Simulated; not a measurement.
A plane-wave DFT run (scalar-relativistic PAW potentials unless the input names others): input and command.

```yaml
crystal:
  lattice:
    - [0.0, 3.2558862265, 3.2558862265]
    - [3.2558862265, 0.0, 3.2558862265]
    - [3.2558862265, 3.2558862265, 0.0]
  atoms:
    - { symbol: Hg, position: [-0.0043959259, -0.0043959259, 0.0043959259] }
    - { symbol: Te, position: [0.7569105609, 0.7569105609, 0.7430894391] }
basis:
  ecutwfc: 420
kpoints:
  mp_grid: { grid: [16, 16, 16] }
hamiltonian:
  xc: pbesol
scf:
  occupations: { method: fermi_dirac, width: 1.0 }
  max_iter: 80
output:
  forces: true
  eigenvalues: true
  stress: true
```

```bash
dft run input.yaml --threads 2 --pin off --max-ram 5120MiB --backend cpu --events-out ev --progress --plain --runs-dir out
```

Abridged log:
```
Basis set: ecut = 420 eV, 1363 PW (Γ), exchange–correlation on 64×64×64 points (8 copies of the dense FFT grid, shifted against one another)
Bands: 35, of which v1, the nominal top of the filled ones, is band 18 counted from 1 (17 counted from 0)
Symmetry: 4 space group operations
k-points: 621 of 4096 (time reversal used)
SCF iter   1: F=—  HF=-20570.921251 eV  |F-HF|=—  |Δ(HF+E_count)|=         —  Δρ=7.10e-3  dr2=5.19e-2  ethr=1.77e-3  ⟨swp⟩=7.1  Hψ=102193  notcnv=0
SCF iter   2: F=—  HF=-20570.912556 eV  |F-HF|=—  |Δ(HF+E_count)|=   8.70e-3  Δρ=4.30e-3  dr2=2.31e-2  ethr=1.44e-4  ⟨swp⟩=1.0  Hψ=26703  notcnv=0
SCF iter   3: F=—  HF=-20570.909683 eV  |F-HF|=—  |Δ(HF+E_count)|=   2.87e-3  Δρ=1.35e-3  dr2=1.77e-3  ethr=6.43e-5  ⟨swp⟩=2.0  Hψ=23759  notcnv=0
SCF iter   4: F=—  HF=-20570.909688 eV  |F-HF|=—  |Δ(HF+E_count)|=   5.75e-6  Δρ=9.52e-4  dr2=8.25e-4  ethr=4.91e-6  ⟨swp⟩=2.0  Hψ=27302  notcnv=0
SCF iter   5: F=—  HF=-20570.909504 eV  |F-HF|=—  |Δ(HF+E_count)|=   1.84e-4  Δρ=2.09e-4  dr2=4.02e-5  ethr=2.29e-6  ⟨swp⟩=2.7  Hψ=31750  notcnv=0
SCF iter   6: F=—  HF=-20570.909511 eV  |F-HF|=—  |Δ(HF+E_count)|=   6.12e-6  Δρ=4.52e-5  dr2=2.02e-6  ethr=1.12e-7  ⟨swp⟩=2.1  Hψ=28448  notcnv=0
SCF iter   7: F=-20570.909511 eV  HF=-20570.909511 eV  |F-HF|=2.67e-8  |Δ(HF+E_count)|=   3.79e-7  Δρ=8.64e-6  dr2=8.10e-8  ethr=2.78e-10  ⟨swp⟩=5.7  Hψ=108199  notcnv=0
SCF 1 converged in 7 iterations: F = -20570.909511 eV  dr2 = 8.10e-8
SCF converged after 7 iterations
Free energy (F): -20570.909511 eV
Harris-Foulkes:  -20570.909511 eV  (|F-HF|=2.67e-8)
Internal energy: -20568.009820 eV  (E = F + TS)
E sigma→0 (E₀):  -20569.459666 eV
Entropy (-TS):   -2.899691 eV (-1449.845 meV/atom)
Fermi energy:    8.669998 eV
--- Forces (eV/Å), atoms counted from 1 ---
  atom   1  Hg     0.00000000     0.00000000     0.26350776
  atom   2  Te     0.00000000     0.00000000    -0.26340706
--- Stress (GPa, compression-positive) ---
        3.763122       1.192792       0.000000
        1.192792       3.763122       0.000000
        0.000000       0.000000       3.664180
  P = ⅓ Tr σ = 3.7301 GPa (37.301 kbar)
```

Question: Find the fault.

Answer: The fault is a smearing of electronvolts (scf.occupations: {"method": "gaussian", "width": 0.15} → {"method": "fermi_dirac", "width": 1.0}, the first being the value of the sound run). Setting it back cures it. The run converged all the same, with an energy at zero smearing 173 meV/atom above the reference's, pressure 3.73 GPa, largest force 0.264 eV/Å, no gap on the mesh, so convergence alone doesn't show that an input is right. A reference run from the same start on usual settings converged with pressure 0.04 GPa, largest force 0.249 eV/Å, no gap on the mesh.

It took 77 s on 2 threads of Intel(R) Xeon(R) Processor @ 2.70GHz, on a shared host, peak memory 1.4 GiB.